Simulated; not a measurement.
Input and command of a plane-wave DFT calculation:

```yaml
crystal:
  lattice:
    - [4.0524366781, 0.0, 0.0]
    - [0.0, 4.0524366781, 0.0]
    - [0.0, 0.0, 3.9253014098]
  atoms:
    - { symbol: Sc, position: [0.0, 0.0, 0.0] }
    - { symbol: F, position: [0.5, 0.0, 0.0] }
    - { symbol: F, position: [0.0, 0.5, 0.0] }
    - { symbol: F, position: [0.0, 0.0, 0.5] }
basis:
  ecutwfc: 420
kpoints:
  mp_grid: { grid: [6, 6, 6] }
hamiltonian:
  xc: lda
scf:
  occupations: { method: gaussian, width: 0.02 }
output:
  forces: true
  stress: true
  eigenvalues: true
relax:
  adjacent_minimum: "off"
  f_tol: 0.008
  max_steps: 40
  cell: { stress_tol: 0.015, fix: [a, b, gamma] }
```

```bash
dft run input.yaml --threads 1 --pin off --max-ram 2560MiB --backend cpu --events-out ev --progress --plain --runs-dir out
```

Processor: Intel(R) Xeon(R) Processor @ 2.70GHz, 1 thread, on a host shared with other jobs.

Problem. How long does it run, and how much memory does it take?

Solution. About 22 s on 1 thread of Intel(R) Xeon(R) Processor @ 2.70GHz (shared host), peak memory 0.37 GiB. It solves 20 bands at 40 k points (the mesh reduced by symmetry) with about 1285 plane waves (on the last cell), in 38 SCF iterations over 7 ionic steps.
